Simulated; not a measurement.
# Convergence of TaO2 with the plane-wave cutoff

The calculation used DFT PBE, scalar-relativistic, plane waves, PAW.

```
CELL_PARAMETERS angstrom
5.00715 0.00000 0.00000
0.00000 5.00715 0.00000
0.00000 0.00000 2.87610
ATOMIC_POSITIONS crystal
Ta 0.00000 0.00000 0.50000
Ta 0.50000 0.50000 0.00000
O 0.71472 0.28528 0.50000
O 0.28528 0.71472 0.50000
O 0.21472 0.21472 0.00000
O 0.78528 0.78528 0.00000
```

```json
{"Γ-centred k-mesh": "8×8×12", "occupation rule": "Gaussian smearing, 0.1 eV", "spin treatment": "unpolarised", "valence charge of the PAW sets": "Ta 13, O 6"}
```

The atoms stay fixed while the plane-wave cutoff is varied. ΔE is the energy extrapolated to zero smearing, less that of the reference run (850 eV). The cell isn't necessarily relaxed at this level. Spin–orbit coupling is left out. Pressure is positive in compression and holds a correction for the finite cutoff (Pulay stress).

Times are rough; the reference took 28 s on 1 thread of Intel(R) Xeon(R) Processor @ 2.70GHz (shared host), peak memory 0.74 GiB.

| cutoff (eV) | ΔE (meV/atom) | P (GPa) | largest change of a force component (eV/Å) | plane waves at Γ | wall time (s) |
| --- | --- | --- | --- | --- | --- |
| 150 | 16162 | 39.73 | 0.781 | 293 | 4.8 |
| 200 | 4476 | 2.60 | 0.148 | 475 | 5.9 |
| 250 | 1223 | -4.29 | 0.054 | 663 | 5.1 |
| 300 | 308 | -1.33 | 0.012 | 841 | 6.5 |
| 350 | 62.4 | -1.16 | 0.001 | 1081 | 9.5 |
| 380 | 21.7 | -1.18 | 0.000 | 1201 | 9 |
| 420 | 4.67 | -1.12 | 0.000 | 1413 | 17 |
| 460 | ? | ? | ? | ? | ? |
| 520 | ? | ? | ? | ? | ? |
| 600 | ? | ? | ? | ? | ? |
| 700 | ? | ? | ? | ? | ? |
| 850 | 0.00 | -1.11 | 0.000 | 4049 | 28 |

Fill in the withheld rows.

The withheld rows:

```csv
cutoff (eV),ΔE (meV/atom),P (GPa),largest change of a force component (eV/Å),plane waves at Γ,wall time (s)
460,1.33,-1.10,0.000,1579,17
520,0.97,-1.10,0.000,1967,21
600,0.56,-1.11,0.000,2367,23
700,0.31,-1.11,0.000,3057,26
```